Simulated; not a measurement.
# How much do the gradients of BeH2 depend on the method?

Cell: a Materials Project structure (computed, not necessarily an observed phase), atoms as given.

```cif
data_BeH2
_symmetry_space_group_name_H-M 'Ibam'
_symmetry_Int_Tables_number 72
_cell_length_a 4.1016
_cell_length_b 8.9605
_cell_length_c 7.6358
_cell_angle_alpha 90.000
_cell_angle_beta 90.000
_cell_angle_gamma 90.000
loop_
_atom_site_label
_atom_site_type_symbol
_atom_site_symmetry_multiplicity
_atom_site_Wyckoff_symbol
_atom_site_fract_x
_atom_site_fract_y
_atom_site_fract_z
Be1 Be 4 b 0.5000 0.0000 0.2500
Be3 Be 8 j 0.6218 0.1686 0.0000
H7 H 16 k 0.2252 0.4115 0.1517
H11 H 8 j 0.2245 0.6885 0.0000
```

One atom of each set is listed; the run and its k-mesh use a cell of 18 atoms with edges of 6.23, 6.23, 6.23 Å.

First run. Level of theory: DFT, PBE, plane waves and PAW, scalar-relativistic, 420 eV cutoff, Γ-centred 8×8×8 k-points, Fermi–Dirac smearing 0.02 eV.

```csv
site,V_zz (10²¹ V/m²),η
Be1,-0.057,0.17
Be3,0.042,0.91
H7,1.31,0.41
H11,1.37,0.37
```

Second run. The same atoms and settings, except that the functional is r2SCAN and the cutoff is 500 eV.

(1) Given the first result, estimate the second.

Results:

(1) 

| site | V_zz | η | change of V_zz |
| --- | --- | --- | --- |
| Be1 | -0.053 | 0.14 | 0.00 |
| Be3 | 0.046 | 0.90 | 0.00 |
| H7 | 1.34 | 0.40 | +0.03 |
| H11 | 1.39 | 0.36 | +0.02 |

No V_zz moves by more than 0.03. In per cent, |V_zz| changes by +2 on H (all sites that start above 0.5).

Of two timed runs behind this (inputs of 18 atoms), the shorter took 22 s of wall time and the longer 52 s, on one thread of Arm Neoverse V2. Launch command: `dft run input.yaml --threads 1 --pin off --max-ram 2560MiB --backend cpu --events-out ev --progress --plain --runs-dir out`. The hosts were shared, and the program was a development build.
